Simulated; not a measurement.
TiCrP2:

```
Cr Ti P
1.0
     3.45323    0.00000    0.00000
    -1.72662    2.99059    0.00000
     0.00000    0.00000    5.74769
Cr Ti P
1 1 2
Direct
  0.00000 0.00000 0.50000
  0.00000 0.00000 0.00000
  0.66667 0.33333 0.73385
  0.33333 0.66667 0.26615
```

The cell comes from a database or a generator and needn't be the stable form of this composition.

Program: an electronic-structure code. Alike in all runs: task band structure; potentials or basis all-electron LAPW, scalar-relativistic; spin collinear, ferromagnetic start; cell as given; k mesh 9 × 9 × 5; cutoff (eV) 241; smearing fermi-dirac 0.05 eV; basis error allowed 0.002 eV/atom.

Q: Order these runs on this cell by their pressure, lowest first.
A. level PBEsol
B. level LDA
C. level r2SCAN

A: B (-9.8 GPa), A (-4.8 GPa), C (2.9 GPa).

Caveats: a cell with one magnetic atom can't hold antiferromagnetic order, which such compounds often take.

Wall times with 4 atoms in the input: PBEsol band structure, 20 s; r2SCAN band structure, 32 s; LDA band structure, 39 s. They ran on 4 threads of Arm Neoverse V2. This isn't a like-for-like benchmark. The hosts were shared, so the times are rough. The program was a development build.
